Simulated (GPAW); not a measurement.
# TlCl (Pm-3m) in GPAW: convergence with k mesh

Aim: find how far k mesh must go before the results for TlCl settle, at PBE. This setting moves, with any that are tied to it; all else stays.

Everything below comes from runs of GPAW 26.7.0. Logs are shortened: lines on timing, memory, paths and dates and some standing lists are left out, and cuts for length are marked. The log counts tension as positive stress, the text compression.

**1. The structure**

Symmetry: Pm-3m, No. 221, cubic system. The conventional cell has a = 3.834 Å, b = 3.834 Å, c = 3.834 Å, α = 90.00°, β = 90.00°, γ = 90.00°. Tl (site symmetry m-3m) is surrounded by 8 Cl at 3.32 Å. Cl (site symmetry m-3m) has 8 Tl at 3.32 Å as nearest neighbours.

**2. With k mesh 2 × 2 × 2**

Contents of run.py:

```python
from ase.dft.bandgap import bandgap
from ase.io import read, write
from ase.units import GPa
from gpaw import GPAW, PW

atoms = read('TlCl.xyz')

calc = GPAW(mode=PW(600),
            xc='PBE',
            kpts={'size': (2, 2, 2), 'gamma': True},
            occupations={'name': 'fermi-dirac', 'width': 0.05},
            nbands=19,
            convergence={'density': 1e-05, 'energy': 1e-05},
            maxiter=100,
            txt='gpaw.txt')
atoms.calc = calc
energy = atoms.get_potential_energy()
forces = atoms.get_forces()
stress = atoms.get_stress()
calc.write('gs.gpw')
write('result.traj', atoms)
print(f'Energy: {energy:.6f} eV')
print('Forces (eV/A):')
print(forces.round(4))
print('Stress (GPa):', (stress / GPa).round(3))
print('Fermi level:', round(calc.get_fermi_level(), 4), 'eV')
print(f'Gap: {bandgap(calc)[0]:.4f} eV, direct: {bandgap(calc, direct=True)[0]:.4f} eV')
```

Contents of TlCl.xyz:

```xyz
2
Lattice="3.8340000000 0.0000000000 0.0000000000 0.0000000000 3.8340000000 0.0000000000 0.0000000000 0.0000000000 3.8340000000" Properties=species:S:1:pos:R:3 pbc="T T T"
Tl     0.0000000000      0.0000000000      0.0000000000
Cl     1.9170000000      1.9170000000      1.9170000000
```

Potentials or basis: GPAW PAW data sets (gpaw-data 1.2.1), pw.

The run is started by

```console
OMP_NUM_THREADS=1 python run.py
```

Wall time 4.5 s (1 thread of Arm Neoverse V1, shared host); peak memory 0.14 GiB.

What came out:

```yaml
Free_energy: -5.8448 eV
Pressure: 4.4 GPa
Band_gap_on_the_k_mesh: 1.92 eV, direct
```

**3. With k mesh 3 × 3 × 3**

Edit run.py of step 2 so:

```diff
@@ -9,3 +9,3 @@
             xc='PBE',
-            kpts={'size': (2, 2, 2), 'gamma': True},
+            kpts={'size': (3, 3, 3), 'gamma': True},
             occupations={'name': 'fermi-dirac', 'width': 0.05},
```

TlCl.xyz is that of step 2.

Potentials or basis: GPAW PAW data sets (gpaw-data 1.2.1), pw.

The run is started by

```console
OMP_NUM_THREADS=1 python run.py
```

Wall time 4.5 s (1 thread of Arm Neoverse V1, shared host); peak memory 0.14 GiB.

Results:

| Property | Result |
| --- | --- |
| Free energy | -6.2313 eV |
| Pressure | 1.0 GPa |
| Band gap on the k mesh | 3.94 eV, direct |

**4. With k mesh 4 × 4 × 4**

Edit run.py of step 3 so:

```diff
@@ -9,3 +9,3 @@
             xc='PBE',
-            kpts={'size': (3, 3, 3), 'gamma': True},
+            kpts={'size': (4, 4, 4), 'gamma': True},
             occupations={'name': 'fermi-dirac', 'width': 0.05},
```

TlCl.xyz is that of step 3.

The run is started by

```console
OMP_NUM_THREADS=1 python run.py
```

Wall time 7.8 s (1 thread of Arm Neoverse V1, shared host); peak memory 0.15 GiB.

Results (log left out):

```yaml
Free_energy: -6.2273 eV
Pressure: 1.2 GPa
Band_gap_on_the_k_mesh: 2.02 eV, direct
```

**5. With k mesh 5 × 5 × 5**

Edit run.py of step 4 so:

```diff
@@ -9,3 +9,3 @@
             xc='PBE',
-            kpts={'size': (4, 4, 4), 'gamma': True},
+            kpts={'size': (5, 5, 5), 'gamma': True},
             occupations={'name': 'fermi-dirac', 'width': 0.05},
```

TlCl.xyz is that of step 4.

The run is started by

```console
OMP_NUM_THREADS=1 python run.py
```

It took 7.8 s on 1 thread of Arm Neoverse V1, shared host; peak memory 0.15 GiB.

The run converged. Its results:

```yaml
Free_energy: -6.2350 eV
Pressure: 1.1 GPa
Band_gap_on_the_k_mesh: 2.87 eV, direct
```

**6. With k mesh 6 × 6 × 6**

Edit run.py of step 5 so:

```diff
@@ -9,3 +9,3 @@
             xc='PBE',
-            kpts={'size': (5, 5, 5), 'gamma': True},
+            kpts={'size': (6, 6, 6), 'gamma': True},
             occupations={'name': 'fermi-dirac', 'width': 0.05},
```

TlCl.xyz is that of step 5.

Potentials or basis: GPAW PAW data sets (gpaw-data 1.2.1), pw.

The run is started by

```console
OMP_NUM_THREADS=1 python run.py
```

Run time: 13 s. Hardware: 1 thread of Arm Neoverse V1, shared host; peak memory 0.16 GiB.

The run converged. Its results:

```
Free energy            : -6.2343 eV
Pressure               : 1.1 GPa
Band gap on the k mesh : 2.02 eV, direct
```

**7. With k mesh 8 × 8 × 8**

Edit run.py of step 6 so:

```diff
@@ -9,3 +9,3 @@
             xc='PBE',
-            kpts={'size': (6, 6, 6), 'gamma': True},
+            kpts={'size': (8, 8, 8), 'gamma': True},
             occupations={'name': 'fermi-dirac', 'width': 0.05},
```

TlCl.xyz is that of step 6.

The run is started by

```console
OMP_NUM_THREADS=1 python run.py
```

It took 21 s on 1 thread of Arm Neoverse V1, shared host; peak memory 0.17 GiB.

It converged, with:

| Item | Value |
| --- | --- |
| Free energy | -6.2346 eV |
| Pressure | 1.1 GPa |
| Band gap on the k mesh | 2.02 eV, direct |

**8. With k mesh 9 × 9 × 9**

Edit run.py of step 7 so:

```diff
@@ -9,3 +9,3 @@
             xc='PBE',
-            kpts={'size': (8, 8, 8), 'gamma': True},
+            kpts={'size': (9, 9, 9), 'gamma': True},
             occupations={'name': 'fermi-dirac', 'width': 0.05},
```

TlCl.xyz is that of step 7.

Potentials or basis: GPAW PAW data sets (gpaw-data 1.2.1), pw.

The run is started by

```console
OMP_NUM_THREADS=1 python run.py
```

gpaw.txt:

```text
__  _  _
 | _ |_)|_||  |
 |__||  | ||/\| - 26.7.0

Input parameters:
  mode=PW(ecut=600.0),
  convergence={'density': 1e-05, 'energy': 1e-05},
  kpts=MonkhorstPack(size=(9, 9, 9), gamma=True),
  maxiter=100,
  nbands=19,
  occupations=Occupations(name='fermi-dirac', width=0.05),
  xc=XC(name='PBE')

Diagonalizing LCAO Hamiltonian
Converting LCAO to pw mode
   .--------.
  /|        |
 * |        |
 | |  Cl    |
 | |        |
 | .--------.
 |/        /
 Tl-------*

Atoms  # Å, Bohr magnetons
|   | symbol |        x |        y |        z |    initial magnetic moments |
|---|--------|----------|----------|----------|-----------------------------|
| 0 |     Tl | 0.000000 | 0.000000 | 0.000000 | ( 0.0000,  0.0000,  0.0000) |
| 1 |     Cl | 1.917000 | 1.917000 | 1.917000 | ( 0.0000,  0.0000,  0.0000) |

Unit cell  # Å
| periodic |        x |        y |        z |  lengths |    angles |
|----------|----------|----------|----------|----------|-----------|
|      yes | 3.834000 | 0.000000 | 0.000000 | 3.834000 | 90.000000 |
|      yes | 0.000000 | 3.834000 | 0.000000 | 3.834000 | 90.000000 |
|      yes | 0.000000 | 0.000000 | 3.834000 | 3.834000 | 90.000000 |

Number of symmetries: 48
Symmetry operations  # r_c * U_cc + t_c -> r_c
|    | kind |            matrix            |
|----|------|------------------------------|
|  0 |  E   |  1, 0, 0,  0, 1, 0,  0, 0, 1 |
|  1 |  σ   |  1, 0, 0,  0, 1, 0,  0, 0,-1 |
|  2 |  σ   |  1, 0, 0,  0, 0, 1,  0, 1, 0 |
|  3 |  C4  |  1, 0, 0,  0, 0, 1,  0,-1, 0 |
|  4 |  C4  |  1, 0, 0,  0, 0,-1,  0, 1, 0 |
|  5 |  σ   |  1, 0, 0,  0, 0,-1,  0,-1, 0 |
|  6 |  σ   |  1, 0, 0,  0,-1, 0,  0, 0, 1 |
|  7 |  C2  |  1, 0, 0,  0,-1, 0,  0, 0,-1 |
|  8 |  σ   |  0, 1, 0,  1, 0, 0,  0, 0, 1 |
|  9 |  C2  |  0, 1, 0,  1, 0, 0,  0, 0,-1 |
| 10 |  C3  |  0, 1, 0,  0, 0, 1,  1, 0, 0 |
| 11 |  S6  |  0, 1, 0,  0, 0, 1, -1, 0, 0 |
| 12 |  S6  |  0, 1, 0,  0, 0,-1,  1, 0, 0 |
| 13 |  C3  |  0, 1, 0,  0, 0,-1, -1, 0, 0 |
| 14 |  C4  |  0, 1, 0, -1, 0, 0,  0, 0, 1 |
| 15 |  S4  |  0, 1, 0, -1, 0, 0,  0, 0,-1 |
| 16 |  C3  |  0, 0, 1,  1, 0, 0,  0, 1, 0 |
| 17 |  S6  |  0, 0, 1,  1, 0, 0,  0,-1, 0 |
| 18 |  σ   |  0, 0, 1,  0, 1, 0,  1, 0, 0 |
| 19 |  C4  |  0, 0, 1,  0, 1, 0, -1, 0, 0 |
| 20 |  C2  |  0, 0, 1,  0,-1, 0,  1, 0, 0 |
| 21 |  S4  |  0, 0, 1,  0,-1, 0, -1, 0, 0 |
| 22 |  S6  |  0, 0, 1, -1, 0, 0,  0, 1, 0 |
| 23 |  C3  |  0, 0, 1, -1, 0, 0,  0,-1, 0 |
| 24 |  S6  |  0, 0,-1,  1, 0, 0,  0, 1, 0 |
| 25 |  C3  |  0, 0,-1,  1, 0, 0,  0,-1, 0 |
| 26 |  C4  |  0, 0,-1,  0, 1, 0,  1, 0, 0 |
| 27 |  σ   |  0, 0,-1,  0, 1, 0, -1, 0, 0 |
| 28 |  S4  |  0, 0,-1,  0,-1, 0,  1, 0, 0 |
| 29 |  C2  |  0, 0,-1,  0,-1, 0, -1, 0, 0 |
| 30 |  C3  |  0, 0,-1, -1, 0, 0,  0, 1, 0 |
| 31 |  S6  |  0, 0,-1, -1, 0, 0,  0,-1, 0 |
| 32 |  C4  |  0,-1, 0,  1, 0, 0,  0, 0, 1 |
| 33 |  S4  |  0,-1, 0,  1, 0, 0,  0, 0,-1 |
| 34 |  S6  |  0,-1, 0,  0, 0, 1,  1, 0, 0 |
| 35 |  C3  |  0,-1, 0,  0, 0, 1, -1, 0, 0 |
| 36 |  C3  |  0,-1, 0,  0, 0,-1,  1, 0, 0 |
| 37 |  S6  |  0,-1, 0,  0, 0,-1, -1, 0, 0 |
| 38 |  σ   |  0,-1, 0, -1, 0, 0,  0, 0, 1 |
| 39 |  C2  |  0,-1, 0, -1, 0, 0,  0, 0,-1 |
| 40 |  σ   | -1, 0, 0,  0, 1, 0,  0, 0, 1 |
| 41 |  C2  | -1, 0, 0,  0, 1, 0,  0, 0,-1 |
| 42 |  C2  | -1, 0, 0,  0, 0, 1,  0, 1, 0 |
| 43 |  S4  | -1, 0, 0,  0, 0, 1,  0,-1, 0 |
| 44 |  S4  | -1, 0, 0,  0, 0,-1,  0, 1, 0 |
| 45 |  C2  | -1, 0, 0,  0, 0,-1,  0,-1, 0 |
| 46 |  C2  | -1, 0, 0,  0,-1, 0,  0, 0, 1 |
| 47 |  i   | -1, 0, 0,  0,-1, 0,  0, 0,-1 |

BZ-sampling:
  Number of BZ points: 729
  Number of IBZ points: 35

  Monkhorst-Pack size: [9, 9, 9]
  Monkhorst-Pack shift: [0, 0, 0]

K-points  # in reciprocal-cell coordinates
|     |                                coordinates |     weight |
|-----|--------------------------------------------|------------|
|   0 | (  0.00000000,   0.00000000,   0.00000000) | 0.00137174 |
|   1 | (  0.11111111,   0.00000000,   0.00000000) | 0.00823045 |
|   2 | (  0.11111111,   0.11111111,   0.00000000) | 0.01646091 |
|   3 | (  0.11111111,   0.11111111,   0.11111111) | 0.01097394 |
|   4 | (  0.22222222,   0.00000000,   0.00000000) | 0.00823045 |
|   5 | (  0.22222222,   0.11111111,   0.00000000) | 0.03292181 |
|   6 | (  0.22222222,   0.11111111,   0.11111111) | 0.03292181 |
|   7 | (  0.22222222,   0.22222222,   0.00000000) | 0.01646091 |
|   8 | (  0.22222222,   0.22222222,   0.11111111) | 0.03292181 |
|   9 | (  0.22222222,   0.22222222,   0.22222222) | 0.01097394 |
| ... |                                            |            |
|  34 | (  0.44444444,   0.44444444,   0.44444444) | 0.01097394 |

Plane wave coefficients: 1896
Cutoff: 600.0 eV

Spin-components: 1 (collinear spins)
Bands:           19
Projectors:      11
Spin-degeneracy: 2
Datatype:        complex128

Parallelization:
  kpt:    1
  domain: 1
  band:   1

Density:
  Valence electrons: 20.0
  Components: 1
  Grid points: [24 24 24]
  Charge: 0.0  # |e|

Potential:
  Grid points: [24 24 24]

species:
  Tl:
    name:    Thallium
    Z:       81.0
    valence: 13
    core:    68
    charge:  0.0  # [|e|]
    compensation charges:
      type: gauss
      rc: 0.38  # [Å]
      lmax: 2
    cutoffs:
      filter: 2.11  # [Å]
      core: 2.55  # [Å]
    projectors
    | kind |    occ | energy [eV] | rcut [Å] |
    |------|--------|-------------|----------|
    |   6s |  2.000 |      -9.493 |    1.212 |
    |   6p |  1.000 |      -2.379 |    1.270 |
    |   5d | 10.000 |     -15.517 |    1.191 |
    |    s |        |      17.718 |    1.212 |
    |    p |        |      24.832 |    1.270 |
    |    d |        |      11.695 |    1.191 |

    Using partial waves for Tl as LCAO basis

  Cl:
    name:    Chlorine
    Z:       17.0
    valence: 7
    core:    10
    charge:  0.0  # [|e|]
    compensation charges:
      type: gauss
      rc: 0.25  # [Å]
      lmax: 2
    cutoffs:
      filter: 1.40  # [Å]
      core: 1.49  # [Å]
    projectors
    | kind |    occ | energy [eV] | rcut [Å] |
    |------|--------|-------------|----------|
    |   3s |  2.000 |     -20.689 |    0.794 |
    |   3p |  5.000 |      -8.594 |    0.794 |
    |    s |        |       6.523 |    0.794 |
    |    p |        |      18.617 |    0.794 |
    |    d |        |       0.000 |    0.794 |

    Using partial waves for Cl as LCAO basis

Reference energy: -562599.929667  # eV

eigensolver:
  PPCG
  Converge bands: occupied
  niter=2

density mixing:
  MSR1-Mixer
  Pratt-step length: 0.05
  Maximum mixing coefficient: 0.75
  Old densities: 10
  SVD Regularization: 0.005
  Good broyden scale: 1.0
  Trust region scale: 1.0
  Backstep threshold: 4.0
  History deletion threshold: 6.0
  Fourier metric: weight=20.0, sigma=0.015

occupation numbers:
  Fermi-Dirac:
    width: 0.0500  # eV

poisson solver:
  ecut: 4800.0  # eV

xc functional:
  name: PBE with 2 nearest neighbor stencil

convergence criteria:
[... 6 lines left out ...]
|iter     | |      energy | eigst |  dens |
|---------|-|-------------|-------|-------|
|iter:   1| |   -6.591242 | -0.79 |       |
|iter:   2| |   -6.513548 | -2.45 | -1.31 |
|iter:   3| |   -6.235808 | -1.91 | -1.35 |
|iter:   4| |   -6.234339 | -3.80 | -1.87 |
|iter:   5| |   -6.234612 | -4.34 | -2.26 |
|iter:   6| |   -6.234653 | -5.75 | -3.12 |
|iter:   7| |   -6.234662c| -6.62 | -3.53 |
|iter:   8| |   -6.234662c| -7.91c| -4.61 |
|iter:   9| |   -6.234662c| -8.11c| -5.21c|

Converged in 9 steps
Energy contributions relative to reference atoms: (reference = -562599.929667)

Energy contributions:
  Kinetic:          12.596149
  Coulomb:         -13.027059
  Zero:              0.069263
  External:          0.000000
  Xc:               -5.873015
  Entropy:          -0.000000
  Spinorbit:         0.000000
  ----------------------------
  Free energy:      -6.234662
  Extrapolated:     -6.234662

dipole moment: (-15.884893, -15.884893, -15.884893)  # |e|*Ang

Fermi level: 4.220
Eigenvalues  # (at kpt = [0.000, 0.000, 0.000])
| band index |      eig [eV] | occ [0-2] |
|------------|---------------|-----------|
|          0 |       -10.508 |     2.000 |
|        ... |               |           |
|          2 |        -6.653 |     2.000 |
|          3 |        -6.411 |     2.000 |
|          4 |        -6.411 |     2.000 |
|          5 |        -6.411 |     2.000 |
|          6 |        -1.234 |     2.000 |
|          7 |         1.744 |     2.000 |
[... 9 lines left out ...]
|         17 |        17.192 |     0.000 |
|         18 |        17.192 |     0.000 |

Gap: 2.320 eV
Transition (v -> c):
  (s=0, k=20, n=9, [0.44, 0.00, 0.00]) -> (s=0, k=20, n=10, [0.44, 0.00, 0.00])
No difference between direct/indirect transitions

Forces  # eV/Ang
|        x |        y |        z |
|----------|----------|----------|
| -0.00000 | -0.00000 | -0.00000 |  # Tl   0
|  0.00000 |  0.00000 |  0.00000 |  # Cl   1

Stress tensor  # eV/Ang^3
|         x |         y |         z |
|-----------|-----------|-----------|
| -0.007087 |  0.000000 |  0.000000 |
|  0.000000 | -0.007087 |  0.000000 |
|  0.000000 |  0.000000 | -0.007087 |

# Writing to gs.gpw (mode='')
```

Run time: 21 s. Hardware: 1 thread of Arm Neoverse V1, shared host; peak memory 0.17 GiB.

Results:

* Free energy: -6.2347 eV
* Pressure: 1.1 GPa
* Band gap on the k mesh: 2.32 eV, direct

**9. Summary**

```
   k mesh  energy less the tightest run, at zero smearing (meV/atom)  pressure (GPa)  gap on the mesh (eV)  SCF cycles  CPU time (s)  peak memory (GiB)
2 × 2 × 2                                                     194.92            4.35                 1.924           9           4.5               0.14
3 × 3 × 3                                                       1.70            1.01                 3.940           9           4.5               0.14
4 × 4 × 4                                                       3.68            1.23                 2.020           9           7.8               0.15
5 × 5 × 5                                                      -0.19            1.12                 2.871           9           7.8               0.15
6 × 6 × 6                                                       0.20            1.14                 2.024           9            13               0.16
8 × 8 × 8                                                       0.03            1.14                 2.025           9            21               0.17
9 × 9 × 9                                                       0.00            1.14                 2.320           9            21               0.17
```

Against the tightest run, the energy stays within 1 meV/atom from 5 × 5 × 5 on; the pressure stays within 0.1 GPa from 4 × 4 × 4 on. Not settled before the last step: the gap on the mesh (to 0.01 eV). Meshes of other sizes hit other points, so gaps and Fermi surfaces needn't settle smoothly. The tightest run that finished is the yardstick and may itself not be fully converged.

Caveats: spin-orbit coupling is left out, which as a rule narrows the gap of such compounds by several tenths of an eV; an odd mesh through Γ misses points on the zone boundary, where band edges often lie.
